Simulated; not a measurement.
**SnSb (Stistaite) under changes of volume**

One of the cells (28.704 Å³/atom); the others are scaled copies at fixed shape and fractional positions:

```
CELL_PARAMETERS angstrom
2.15341 1.24327 3.57375
-2.15341 1.24327 3.57375
0.00000 -2.48655 3.57375
ATOMIC_POSITIONS crystal
Sb 0.50000 0.50000 0.50000
Sn 0.00000 0.00000 0.00000
```

| Item | Value |
| --- | --- |
| Program | unnamed code |
| Functional | PBE |
| Potentials or basis | built-in PAW |
| Cutoff | 420 eV (not typed: the program's choice for these potentials) |
| k mesh | 8 × 8 × 8 |
| Occupations | fermi-dirac, width 0.05 eV |
| Spin | no spin polarisation |

| volume (Å³/atom) | energy over the lowest point (meV/atom) | pressure (GPa) |
| --- | --- | --- |
| 26.982 | 44.82 | 6.0 |
| 27.556 | ? | ? |
| 28.130 | 13.07 | 3.0 |
| 28.704 | 4.67 | 1.8 |
| 29.278 | 0.48 | 0.7 |
| 29.852 | 0.00 | -0.3 |
| 30.426 | 2.83 | -1.2 |

**Question.** What does the run at 27.556 Å³/atom give?

**Answer.** Energy over the lowest point 26.25 meV/atom; pressure 4.4 GPa.

Worked out: A Birch-Murnaghan fit of order 3 (a polynomial in V^(-2/3)) to the other rows has its minimum at 29.64 Å³/atom with B0 = V·E''(V) = 50 GPa and B' = 5.4 at fixed shape and positions, which overstates the stiffness. It gives 26.25 meV/atom at 27.556 Å³/atom, against the run's 26.25, and -dE/dV = 4.4 GPa, against 4.4.

Energies are extrapolated to zero smearing.

Time and hardware: 7 timed runs behind this (PBE single point; inputs of 2 atoms) took 2.3 to 4.2 s of wall time each (median 3 s), on one thread of Intel Xeon at 2.3 GHz. Launch command: `dft run input.yaml --threads 1 --pin off --max-ram 3584MiB --backend cpu --events-out ev --progress --plain --runs-dir out`. The hosts were shared, so the times are rough. The program was a development build.
